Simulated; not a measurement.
LiBr (P6_3mc) from a database structure, relaxed with r2SCAN, was run under altered settings. All numbers are computed, without spin polarisation but where a row says otherwise.

```
Li Br
1.0
     4.15695    0.00000    0.00000
    -2.07847    3.60002    0.00000
     0.00000    0.00000    6.68918
Li Br
2 2
Direct
  0.66667 0.33333 0.87719
  0.33333 0.66667 0.37719
  0.66667 0.33333 0.49780
  0.33333 0.66667 0.99780
```

The base run's other keys:
```yaml
kpoints:
  mp_grid: { grid: [6, 6, 2] }
hamiltonian:
  xc: hse06
scf:
  occupations: { method: fixed }
  n_extra_bands: 5
```

It takes 13 iterations with 1949 plane waves at 420 eV and 14 k points, and leaves a mean stress of +0.11 GPa. The gap over this mesh is 6.156 eV. It ran on 4 threads of Intel(R) Xeon(R) Processor @ 2.50GHz (Skylake/Cascade Lake), with other jobs on the host.

Outcomes, with energy and stress as changes against the base:
```csv
setting,outcome,ΔF (meV/atom),Δ mean stress (GPa),gap on the mesh (eV),iterations,wall time
"PBE hybrid, exx coeff 0.4, omega 0.3 1/Å",converged,–,-0.2,6.518,12,36 s
hamiltonian.xc: pbe0,converged,–,0.0,6.858,14,35 s
"PBE hybrid, exx coeff 0.35, omega 0.3 1/Å",converged,–,-0.1,6.322,12,36 s
scf.exx.max_outer_iter: 1,refused,–,–,–,–,1.2 s
hamiltonian.dispersion: d3bj,converged,-231,-1.6,6.156,13,37 s
```
A dash marks a value that wasn't obtained or can't be compared. Stress is positive in compression. The base took 34 s. The base's mesh is coarse for a hybrid, so its own values aren't converged.

- PBE hybrid, exx coeff 0.4, omega 0.3 1/Å. That is 40 % exact exchange, screened with ω = 0.3 1/Å, against HSE06's 25 % screened at 0.208 1/Å. The mean stress moves by -0.2 GPa and the gap on the mesh by +0.362 eV (to 6.518). Totals of different functionals aren't comparable.
- hamiltonian.xc: pbe0. The mean stress moves by 0.0 GPa and the gap on the mesh by +0.702 eV (to 6.858). It's another functional on the same cell, so totals aren't comparable.
- PBE hybrid, exx coeff 0.35, omega 0.3 1/Å. That is 35 % exact exchange, screened with ω = 0.3 1/Å, against HSE06's 25 % screened at 0.208 1/Å. The mean stress moves by -0.1 GPa and the gap on the mesh by +0.166 eV (to 6.322). Totals of different functionals aren't comparable.
- scf.exx.max_outer_iter: 1. The input is refused before any iteration. Error: invalid value for `scf.exx.max_outer_iter`: an exchange loop that starts behind the semilocal warm-up accepts no state before cycle 2, and this deck runs one: type 2 or more, or drop the key
- hamiltonian.dispersion: d3bj. The free energy moves by -231 meV an atom, the mean stress by -1.6 GPa and the gap on the mesh by 0.000 eV (to 6.156). A pairwise correction adds to energy, forces and stress and leaves the bands alone.

The runs are scalar-relativistic, without spin-orbit coupling.

The program warns that its thresholds are loose for a hybrid's stress.

The meshes of the hybrids are coarse, so their gaps aren't converged to the digits shown.
